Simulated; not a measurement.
**ScCuO$_{2}$ in the program, settings compared**

Input:

```yaml
crystal:
  lattice:
    - [1.58619817, 0.91578711, 5.61997091]
    - [-1.58619817, 0.91578711, 5.61997091]
    - [0.0, -3.66316818, 11.23994183]
  atoms:
    - { symbol: Sc, position: [0.5, 0.5, 0.25] }
    - { symbol: Sc, position: [0.5, 0.5, 0.75] }
    - { symbol: O, position: [0.1052, 0.1052, 0.0526] }
    - { symbol: O, position: [0.1052, 0.1052, 0.5526] }
    - { symbol: O, position: [0.8948, 0.8948, 0.4474] }
    - { symbol: O, position: [0.8948, 0.8948, 0.9474] }
    - { symbol: Cu, position: [0.0, 0.0, 0.0] }
    - { symbol: Cu, position: [0.0, 0.0, 0.5] }
kpoints:
  mp_grid: { grid: [7, 7, 4], shift: [0, 0, 0] }
magnetization:
  spin_polarized: true
scf:
  occupations: { method: fermi_dirac }
hamiltonian:
  pseudopotentials: { kind: paw }
  xc: pbe
  hubbard:
    projectors: all-electron-ortho-atomic
    sites: [{ species: Cu, l: d, u_eff: 5.66 }]
basis:
  ecutwfc: 420
output:
  forces: true
  stress: true
  eigenvalues: true
  write_density: true
  write_potential: true
  elf: true
  volumetric_format: npy
```

Launch command:

```bash
dft run input.yaml --threads 1 --pin off --max-ram 2560MiB --backend cpu --events-out ev --progress --plain --runs-dir out
```

Origin of the cell: a database entry, scaled a little.

The smearing width isn't typed, so it takes its default of 0.1 eV.

Output of this run (shortened):

```
SCF iter   1: F=—  HF=-19799.007776 eV  Δρ=2.82e-2  dr2=2.40e0  dr2_m=0.00e0  M=0.000 μB ∫|m|=0.000 μB
SCF iter   2: F=—  HF=-19798.500034 eV  Δρ=1.74e-2  dr2=9.26e-1  dr2_m=2.47e-3  M=0.123 μB ∫|m|=0.123 μB  defer=1
SCF iter   3: F=—  HF=-19798.707761 eV  Δρ=1.70e-2  dr2=8.74e-1  dr2_m=2.26e-3  M=0.000 μB ∫|m|=0.007 μB  defer=3
SCF iter   4: F=—  HF=-19798.770286 eV  Δρ=1.27e-2  dr2=4.81e-1  dr2_m=0.00e0  M=0.000 μB ∫|m|=0.000 μB  defer=94
SCF iter   5: F=—  HF=-19798.827393 eV  Δρ=9.82e-3  dr2=2.74e-1  dr2_m=0.00e0  M=0.000 μB ∫|m|=0.000 μB  defer=112
[… 3 lines left out …]
SCF iter   9: F=—  HF=-19798.953569 eV  Δρ=5.87e-4  dr2=7.20e-4  dr2_m=0.00e0  M=0.000 μB ∫|m|=0.000 μB  defer=112
SCF iter  10: F=—  HF=-19798.953413 eV  Δρ=1.78e-4  dr2=8.58e-5  dr2_m=0.00e0  M=0.000 μB ∫|m|=0.000 μB  defer=118
SCF iter  11: F=—  HF=-19798.953409 eV  Δρ=5.55e-5  dr2=6.57e-6  dr2_m=0.00e0  M=0.000 μB ∫|m|=0.000 μB  defer=122
SCF iter  12: F=—  HF=-19798.953411 eV  Δρ=1.16e-5  dr2=3.68e-7  dr2_m=0.00e0  M=0.000 μB ∫|m|=0.000 μB  defer=122
SCF iter  13: F=-19798.953411 eV  HF=-19798.953411 eV  Δρ=1.58e-6  dr2=1.01e-8  dr2_m=0.00e0  M=0.000 μB ∫|m|=0.000 μB
SCF 1 converged in 13 iterations: F = -19798.953411 eV  dr2 = 1.01e-8
SCF converged after 13 iterations
Magnetization: 0.0000 μB (42.0000 up, 42.0000 down)
Absolute magnetization: 0.0000 μB (∫|ρ↑−ρ↓|)
Spin contamination: 0.0000 ħ² per cell (⟨S²⟩ above its minimum at these occupations)
Per-site moments (μB) at R_I (Å): [(0.0, 0.868080), (0.0, 0.868080), (0.0, 0.731636), (0.0, 0.731636), (0.0, 0.731636), (0.0, 0.731636), (0.0, 0.731636), (0.0, 0.731636)]
Free energy (F): -19798.953411 eV
Harris-Foulkes:  -19798.953411 eV  (|F-HF|=4.88e-9)
Internal energy: -19798.953411 eV  (E = F + TS)
E sigma→0 (E₀):  -19798.953411 eV
Entropy (-TS):   -0.000000 eV (-0.000 meV/atom)
Fermi energy:    10.849722 eV
--- Per-component energies (eV) ---
  E_band       = -1244.186296
  E_kinetic    = 1836.632055
  E_local      = -13090.561804  (includes V_loc(G=0)·N_el)
  E_nonlocal   = 1149.537154
  E_hartree    = 5542.385955
  E_xc         = -685.867120
  E_vxc        = -869.980381  (∫ρ·V_xc dr)
  E_hubbard    = 1.362251  (on-site DFT+U / exact-exchange correction)
  E_vhub       = -52.353204  (the Hubbard potential's part of the band-sum identity)
  E_paw        = -5882.356926  (= ΣΔE_a)
  E_vpaw       = -1302.240760  (= ΣTr[D̂ρ^β])
  E_aug_tail   = 0.010517  (compensation charges beyond the density's cutoff)
  E_ewald      = -8670.095494
  E_smearing   = -0.000000  (= −TS)
[… 7 lines left out …]
  atom   5  O     -0.000000     0.000020    -1.477021
  atom   6  O     -0.000000     0.000020    -1.477021
  atom   7  Cu     0.000000     0.000000     0.000000
  atom   8  Cu     0.000000     0.000000    -0.000000
  max |Σ_I F_I| component: 1.39e-17 eV/Å
--- Stress (GPa, compression-positive) ---
        6.420262       0.000000      -0.000000
        0.000000       6.420215       0.000260
       -0.000000       0.000260      21.199589
  P = ⅓ Tr σ = 11.3467 GPa (113.467 kbar)
Occupation matrices written to <dir>
```

The same input was run again with these changes:

1. `basis.ecutrho_ratio` default → 4; `kpoints.mp_grid.shift` [0, 0, 0] → [0.5, 0.5, 0.5]
2. `basis.xc_grid` default → 1
3. `scf.initial_density.chi_scale` default → 0.0
4. `crystal.lattice` scaled; `scf.max_iter` default → 80

| run | end | SCF iterations | P (GPa) | max force component (eV/Å) | moment (μB) | ΔE(σ→0) (meV/atom) |
| --- | --- | --- | --- | --- | --- | --- |
| base | converged | 13 | 11.35 | 1.477 | 0.00 | 0 |
| 1 | converged | 13 | 11.35 | 1.477 | 0.00 | 0.00 |
| 2 | converged | 13 | 11.35 | 1.476 | 0.00 | -0.03 |
| 3 | converged | 14 | 11.35 | 1.477 | 0.00 | 0.00 |
| 4 | converged | 12 | 1617.22 | 15.528 | 0.00 | – |

Energies are compared only where functional, datasets, charge and starting cell are the same.

Not properties of the system: run 4 (a lattice far too small).

Caveats of the base run: spin is on but no moment was typed.

The base run ran for 31 s of wall time on 1 CPU thread(s) of a shared host, from the program's own first density.
